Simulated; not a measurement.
GeAs, one cell by several methods

```
Ge As
1.0
    -1.86980    1.86980    2.93531
     1.86980   -1.86980    2.93531
     1.86980    1.86980   -2.93531
Ge As
1 1
Direct
  0.00000 0.00000 0.00000
  0.41400 0.41400 0.00000
```

Atoms are numbered in the order listed.

The cell comes from COD entry 1528444, which wasn't checked; take it as a given geometry. The listed cell was then made from it by scaling, straining or moving an atom.

All numbers are computed: DFT, LDA, PAW with the program's default frozen-core files, scalar-relativistic; DFT, LDA, all-electron LAPW, scalar-relativistic.

For PAW: a Γ-centred 14×14×14 k mesh, Fermi–Dirac smearing of 0.05 eV, cutoff 420 eV, no spin polarisation; the PAW files were made with PBE, and the program remakes their frozen cores for this functional. LAPW targets a basis error of 0.5 meV/atom. The runs share mesh, smearing and spin set-up. Plane-wave (PAW) pressures include the program's estimate of the Pulay term.

Stress and pressure are positive in compression.

The change that made this cell: volume scaled by 1.02.

PAW results:

| quantity | PAW |
| --- | --- |
| pressure (GPa) | -3.19 |
| stress xx (GPa) | -5.53 |
| stress zz (GPa) | 1.48 |
| force on Ge1, z (eV/Å) | -0.494 |
| force on As2, z (eV/Å) | 0.494 |

(1) What does all-electron LAPW give for the same quantities?

## Answers

(1) 
```tsv
quantity	LAPW
pressure (GPa)	-3.17
stress xx (GPa)	-5.50
stress zz (GPa)	1.51
force on Ge1, z (eV/Å)	-0.495
force on As2, z (eV/Å)	0.495
```

Time and hardware: of two timed runs behind this (inputs of 2 atoms), the shorter needed 8.2 s of wall time and the longer 68 s, on one thread of Intel Xeon 6975P-C (Granite Rapids). Launch command: `dft run input.yaml --threads 1 --pin off --max-ram 3072MiB --backend cpu --events-out ev --progress --plain --runs-dir out`. The hosts were shared, so the times are rough. The program was a development build.
